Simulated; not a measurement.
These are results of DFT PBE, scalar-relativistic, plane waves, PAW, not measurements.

Structure of MoP4:

```
Mo P
1.0
     2.67090   -5.60655   -0.00187
     2.67090    5.60655   -0.00187
    -2.06648    0.00000    5.48362
Mo P
2 8
Direct
  0.94107 0.05893 0.25000
  0.05893 0.94107 0.75000
  0.18422 0.37307 0.68273
  0.62693 0.81578 0.81727
  0.81578 0.62693 0.31727
  0.37307 0.18422 0.18273
  0.05535 0.49925 0.18941
  0.50075 0.94465 0.31059
  0.94465 0.50075 0.81059
  0.49925 0.05535 0.68941
```

Cutoff 420 eV; k points 8×8×8 on the computed 10-atom cell (Γ-centred); Gaussian smearing, width 0.10 eV; no spin polarisation.

Levels along Γ–Y–M–A–Γ | L2–Γ–V2, in eV from the Fermi level, sorted by energy at each point. Points in fractions of the primitive reciprocal vectors: Γ (0.000 0.000 0.000), Y (-0.500 0.500 0.000), M (-0.500 0.500 0.500), A (0.000 0.000 0.500), L2 (-0.500 0.000 0.500), V2 (-0.500 0.000 0.000).
```
point k (1/Å, with 2π) band 31  band 32  band 33  band 34  band 35  band 36  band 37
    Γ             0.000    -1.07    -0.63    -0.58    -0.24     0.31     0.40     1.18
    -             0.080    -1.09    -0.72    -0.59    -0.20     0.15     0.47     1.19
    -             0.160    -1.15    -0.95    -0.64    -0.15    -0.09     0.57     1.19
    -             0.240    -1.26    -1.22    -0.72    -0.53     0.06     0.69     1.14
    -             0.320    -1.57    -1.28    -0.90    -0.79     0.25     0.82     0.99
    -             0.400    -1.74    -1.34    -1.18    -0.86     0.46     0.88     0.96
    -             0.480    -1.67    -1.40    -1.31    -0.91     0.64     0.88     1.09
    Y             0.560    -1.63    -1.43    -1.33    -0.93     0.72     0.94     1.14
    -             0.642    -1.56    -1.56    -1.24    -1.01     0.76     0.97     1.17
    -             0.724    -1.74    -1.48    -1.19    -1.15     0.84     0.95     1.24
    -             0.806    -1.94    -1.56    -1.36    -1.12     0.93     0.95     1.23
    -             0.888    -2.12    -1.81    -1.44    -1.19     1.01     1.04     1.16
    -             0.970    -2.31    -2.07    -1.54    -1.31     1.08     1.09     1.22
    -             1.052    -2.46    -2.25    -1.60    -1.45     1.15     1.16     1.28
    M             1.133    -2.35    -2.35    -1.57    -1.57     1.22     1.22     1.30
    -             1.213    -2.31    -2.31    -1.52    -1.52     1.13     1.13     1.39
    -             1.294    -2.12    -2.12    -1.40    -1.40     1.00     1.00     1.51
    -             1.373    -1.96    -1.96    -1.20    -1.20     0.93     0.93     1.59
    -             1.454    -1.95    -1.95    -0.90    -0.90     0.94     0.94     1.64
    -             1.534    -2.05    -2.05    -0.57    -0.57     1.02     1.02     1.69
    -             1.614    -2.17    -2.17    -0.32    -0.32     1.11     1.11     1.72
    A             1.694    -2.22    -2.22    -0.22    -0.22     1.15     1.15     1.73
    -             1.776    -2.19    -2.15    -0.31    -0.13     1.01     1.17     1.50
    -             1.857    -2.11    -1.99    -0.39    -0.04     0.85     1.07     1.36
    -             1.939    -1.98    -1.74    -0.44     0.06     0.72     0.93     1.32
    -             2.021    -1.73    -1.42    -0.49     0.15     0.52     0.79     1.41
    -             2.103    -1.44    -1.08    -0.53     0.17     0.29     0.65     1.41
    -             2.185    -1.18    -0.79    -0.56    -0.08     0.29     0.48     1.26
    Γ             2.267    -1.07    -0.63    -0.58    -0.24     0.31     0.40     1.18
   L2             2.267    -2.14    -1.80    -1.50    -1.24     0.42     0.75     1.18
    -             2.373    -2.08    -1.87    -1.39    -1.22     0.38     0.81     1.12
    -             2.478    -2.03    -1.78    -1.46    -0.94     0.33     0.84     0.96
    -             2.584    -2.04    -1.55    -1.41    -0.60     0.28     0.81     1.03
    -             2.690    -1.93    -1.28    -1.16    -0.30     0.18     0.93     1.06
    -             2.795    -1.62    -1.02    -0.85    -0.10     0.11     0.75     1.17
    -             2.901    -1.25    -0.77    -0.64    -0.16     0.22     0.52     1.19
    Γ             3.007    -1.07    -0.63    -0.58    -0.24     0.31     0.40     1.18
    -             3.105    -1.07    -0.68    -0.62    -0.13     0.20     0.43     1.28
    -             3.203    -1.10    -0.84    -0.77    -0.03     0.16     0.47     1.47
    -             3.302    -1.20    -1.09    -0.98    -0.22     0.40     0.55     1.32
    -             3.400    -1.50    -1.40    -1.08    -0.35     0.40     0.77     1.25
    -             3.498    -1.94    -1.55    -1.21    -0.41     0.24     1.07     1.14
    -             3.597    -2.12    -1.67    -1.34    -0.42     0.11     1.25     1.42
   V2             3.695    -1.97    -1.86    -1.38    -0.42     0.07     1.42     1.42
```

Cost: 1 run of about 7.5 core-minutes, on Arm Neoverse V2 (shared hosts).